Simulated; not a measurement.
The system is ZnPS3.

```
CELL_PARAMETERS angstrom
3.00539 -5.20512 0.00000
3.00539 5.20512 0.00000
-1.98559 0.00000 7.22470
ATOMIC_POSITIONS crystal
Zn 0.33304 0.66696 0.00000
Zn 0.66696 0.33304 0.00000
S 0.92602 0.59711 0.77620
S 0.40289 0.07397 0.22380
S 0.25497 0.25497 0.77640
S 0.74503 0.74503 0.22360
S 0.07397 0.40289 0.22380
S 0.59711 0.92602 0.77620
P 0.05072 0.05072 0.15302
P 0.94927 0.94927 0.84698
```

The cell is a database's computed one.

```yaml
Program: an electronic-structure code
Task: relaxation of cell and atoms
Functional: PBEsol
Potentials_or_basis: built-in PAW
Cutoff: "420 eV (not typed: the program's choice for these potentials)"
k_mesh: 5 × 5 × 4
Occupations: fermi-dirac, width 0.05 eV
Spin: no spin polarisation
```

At the start: volume 22.60 Å³/atom.

Question: Where does the relaxation end?

Answer: It ends after 9 steps and the volume is 20.04 Å³/atom (-11.3 %); space group C2/m (No. 12, to 0.05 Å).

Step by step:
```tsv
step	energy change (eV)	largest force (eV/Å)	volume (Å³)
1	0.0000	0.2239	226.04
2	-0.0671	0.1596	213.32
3	-0.0880	0.0554	214.63
4	-0.0926	0.0233	212.46
5	-0.1080	0.1294	202.09
6	-0.1100	0.0878	200.31
7	-0.1101	0.0293	201.53
8	-0.1107	0.0013	200.44
9	-0.1070	0.0013	200.44
```

Final structure:
```yaml
crystal:
  lattice:
    - [2.95420, -5.11876, 0.00077]
    - [2.95420, 5.11876, 0.00077]
    - [-1.94992, 0.00000, 6.62714]
  atoms:
    - { symbol: Zn, position: [0.33304, 0.66696, 0.00000] }
    - { symbol: Zn, position: [0.66696, 0.33304, 0.00000] }
    - { symbol: S, position: [0.91994, 0.58581, 0.75913] }
    - { symbol: S, position: [0.41419, 0.08006, 0.24087] }
    - { symbol: S, position: [0.25416, 0.25416, 0.75894] }
    - { symbol: S, position: [0.74584, 0.74584, 0.24106] }
    - { symbol: S, position: [0.08006, 0.41419, 0.24087] }
    - { symbol: S, position: [0.58581, 0.91994, 0.75913] }
    - { symbol: P, position: [0.05530, 0.05530, 0.16563] }
    - { symbol: P, position: [0.94470, 0.94470, 0.83437] }
```

Caveat: the plane-wave basis is chosen anew once the cell has moved, so the energies of steps on either side of that aren't comparable; the PAW data sets come from PBE, with cores solved anew for the run's functional, which leaves a small shift of forces and pressure.

The PBEsol cell relaxation behind this (10 atoms in its input) took 50 s of wall time on 4 threads of Arm Neoverse V2, with a peak memory of 0.81 GiB. Launch command: `dft run input.yaml --threads 4 --pin off --max-ram 11264MiB --backend cpu --events-out ev --progress --plain --runs-dir out`. The host was shared with other jobs. The program was a development build.
